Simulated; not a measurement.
Run this with the program through its Python package and show what comes out.

The script reads `mnago2.yaml`:
```yaml
crystal:
  lattice:
    - [2.774041, -1.451593, 0.0]
    - [2.774041, 1.451593, 0.0]
    - [-1.312516, 0.0, 6.211451]
  atoms:
    - { symbol: Mn, position: [0.5, 0.5, 0.5], spin: 5.2 }
    - { symbol: Ag, position: [0.0, 0.0, 0.0] }
    - { symbol: O, position: [0.100991, 0.100991, 0.335617] }
    - { symbol: O, position: [0.899009, 0.899009, 0.664383] }
magnetization:
  spin_polarized: true
kpoints:
  mp_grid: { grid: [9, 9, 4] }
hamiltonian:
  xc: r2scan
  dispersion: d4
scf:
  occupations: { method: fermi_dirac, width: 0.05 }
output:
  forces: true
  stress: true
relax:
  f_tol: 0.02
  cell: {}
```

`convert_mnago2.py`
```python
'''Turn an input file for MnAgO2 into a chain of calls.'''

import dft as az


def main() -> None:
    base = az.Calculation.from_yaml('mnago2.yaml')
    print(base.to_python())


if __name__ == '__main__':
    main()
```

```console
$ python convert_mnago2.py
(
    az.Lattice.of(((2.774041, -1.451593, 0.0), (2.774041, 1.451593, 0.0), (-1.312516, 0.0, 6.211451)))
    .atom("Mn", (0.5, 0.5, 0.5), moment=5.2)
    .atom("Ag", (0.0, 0.0, 0.0))
    .atom("O", (0.100991, 0.100991, 0.335617))
    .atom("O", (0.899009, 0.899009, 0.664383))
    .calculation()
    .kpoints(9, 9, 4)
    .functional("r2scan", dispersion="d4")
    .spin("collinear")
    .occupations(method="fermi_dirac", width=0.05)
    .relax(force_tolerance=0.02, cell=True)
    .forces()
    .stress()
)
```

The input is only written out: it wasn't run, and its settings aren't tested. The structure comes from a database and needn't be a stable phase.

Run time: the run behind this (4 atoms in its input) needed 0.4 s (wall time) on one thread of Arm Neoverse V2. The host was shared, so the time is rough. The program was a development build.
